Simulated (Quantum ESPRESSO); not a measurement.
A calculation with Quantum ESPRESSO 7.5 of LaAs (ASE script, structure from a P1 CIF):

run.py

```python
import numpy as np
from ase.calculators.espresso import Espresso, EspressoProfile
from ase.io import read

atoms = read('LaAs.cif')

input_data = {
    'control': {'calculation': 'scf', 'prefix': 'pwscf', 'outdir': './tmp', 'tprnfor': True, 'tstress': True, 'disk_io': 'nowf'},
    'system': {'ecutwfc': 55.0, 'ecutrho': 440.0, 'nbnd': 14, 'occupations': 'smearing', 'smearing': 'fd', 'degauss': 0.00367493},
    'electrons': {'conv_thr': 4e-10, 'electron_maxstep': 120, 'mixing_beta': 0.5},
}
pseudopotentials = {'La': 'La.paw.z_11.atompaw.wentzcovitch.v1.2.upf', 'As': 'As.pbe-n-rrkjus_psl.0.2.UPF'}
profile = EspressoProfile(command='pw.x', pseudo_dir='pseudo')
dft = Espresso(profile=profile, input_data=input_data, pseudopotentials=pseudopotentials, kpts=(8, 8, 8), koffset=(0, 0, 0))
atoms.calc = dft

print(f'energy {atoms.get_potential_energy():.8f} eV')
print('forces (eV/A)')
print(np.round(atoms.get_forces(), 6))
print('stress (eV/A^3, Voigt)')
print(np.round(atoms.get_stress(), 8))
print(f'Fermi level {dft.get_fermi_level():.4f} eV')
```

File LaAs.cif:

```cif
data_LaAs
_cell_length_a 4.34941381
_cell_length_b 4.34941381
_cell_length_c 4.34941381
_cell_angle_alpha 60.00000000
_cell_angle_beta 60.00000000
_cell_angle_gamma 60.00000000
_space_group_name_H-M_alt 'P1'
_space_group_name_Hall 'P 1'
_space_group_IT_number 1
loop_
_space_group_symop_operation_xyz
'x,y,z'
loop_
_atom_site_label
_atom_site_type_symbol
_atom_site_symmetry_multiplicity
_atom_site_Wyckoff_symbol
_atom_site_fract_x
_atom_site_fract_y
_atom_site_fract_z
_atom_site_occupancy
La1 La 1 a 0.5000000000 0.5000000000 0.5000000000 1
As1 As 1 a 0.0000000000 0.0000000000 0.0000000000 1
```

Potentials or basis: SSSP 1.3 efficiency PBE.

The run is started by

```bash
$ OMP_NUM_THREADS=1 python run.py
```

Write the same calculation in another form: native input, structure typed inline.

As run:

Contents of pw.in:

```
&CONTROL
  calculation = 'scf'
  prefix = 'pwscf'
  outdir = './tmp'
  pseudo_dir = './pseudo'
  tprnfor = .true.
  tstress = .true.
  disk_io = 'low'
/
&SYSTEM
  ibrav = 0
  nat = 2
  ntyp = 2
  ecutwfc = 55
  ecutrho = 440
  nbnd = 14
  occupations = 'smearing'
  smearing = 'fd'
  degauss = 0.00367493
/
&ELECTRONS
  conv_thr = 4d-10
  electron_maxstep = 120
  mixing_beta = 0.5
/
ATOMIC_SPECIES
La   138.9055 La.paw.z_11.atompaw.wentzcovitch.v1.2.upf
As    74.9216 As.pbe-n-rrkjus_psl.0.2.UPF
CELL_PARAMETERS angstrom
   0.0000000000    3.0755000000    3.0755000000
   3.0755000000    0.0000000000    3.0755000000
   3.0755000000    3.0755000000    0.0000000000
ATOMIC_POSITIONS crystal
La     0.5000000000    0.5000000000    0.5000000000
As     0.0000000000    0.0000000000    0.0000000000
K_POINTS automatic
8 8 8 0 0 0
```

File pp_density.in:

```
&INPUTPP
  prefix = 'pwscf'
  outdir = './tmp'
  filplot = 'density.dat'
  plot_num = 0
/
&PLOT
  nfile = 1
  filepp(1) = 'density.dat'
  iflag = 3
  output_format = 6
  fileout = 'density.cube'
/
```

Contents of pp_potential.in:

```
&INPUTPP
  prefix = 'pwscf'
  outdir = './tmp'
  filplot = 'potential.dat'
  plot_num = 11
/
&PLOT
  nfile = 1
  filepp(1) = 'potential.dat'
  iflag = 3
  output_format = 6
  fileout = 'potential.cube'
/
```

Potentials or basis: SSSP 1.3 efficiency PBE.

Launch:

```bash
$ OMP_NUM_THREADS=1 pw.x -in pw.in > pw.out
$ OMP_NUM_THREADS=1 pp.x -in pp_density.in > pp_density.out
$ OMP_NUM_THREADS=1 pp.x -in pp_potential.in > pp_potential.out
```

Both were run:

|  | ASE script, structure from a P1 CIF | native input, structure typed inline |
| --- | --- | --- |
| Pressure | 1.6 GPa | 1.6 GPa |
| Band gap on the k mesh | none (metal or under the smearing width) | none (metal or under the smearing width) |

Keys that steer only the numerical path or the files written may differ.

Run times: of two timed runs behind this (PBE single point; inputs of 2 atoms), the shorter took 78 s of wall time and the longer 3 min, on one thread of Arm Neoverse V1 or Intel Xeon Platinum 8559C (Emerald Rapids). The hosts were shared, so the times are rough.
